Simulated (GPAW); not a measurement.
Crystal: FeCu.

```xyz
2
Lattice="1.4383 -1.9879 0.0000 1.4383 1.9879 0.0000 0.0000 0.0000 4.1381" Properties=species:S:1:pos:R:3 pbc="T T T"
Cu    1.4383    0.0000    2.0691
Fe    0.0000    0.0000    0.0000
```

The cell comes from a database or a generator and needn't be the stable form of this composition.

Base run:

* Program: GPAW 26.7.0
* Functional: BLYP
* Potentials or basis: PAW data sets generated in the run's folder for this functional
* Cutoff: 600 eV
* Basis: pw
* k mesh: 8 × 8 × 5
* Occupations: fermi-dirac, width 0.05 eV
* Spin: collinear spin, ferromagnetic start
* Starting moments: [0.6, 3.0] μB

Its results: pressure 9.1 GPa; net moment 2.53 μB per cell; site moments Cu +0.07; Fe +2.47 μB.

Question: The run is repeated on the same cell with these changes: functional from BLYP to PBE; potentials or basis from PAW data sets generated in the run's folder for this functional to GPAW PAW data sets (gpaw-data 1.2.1). What comes out?

Answer: Pressure 3.0 GPa; net moment 2.59 μB per cell; site moments Cu +0.08; Fe +2.53 μB.

Caveats: with these Cu and Au data sets, volumes or pressures lay over 1.5 % or 2 GPa off other programs in two to four cells of ten.

Wall-clock times with 2 atoms in the input: PBE band structure, 1.7 min; BLYP band structure, 1.8 min. They ran on one thread of Arm Neoverse V1. The times give a sense of scale, and aren't a controlled comparison. The hosts were shared with other jobs, which can slow a run.
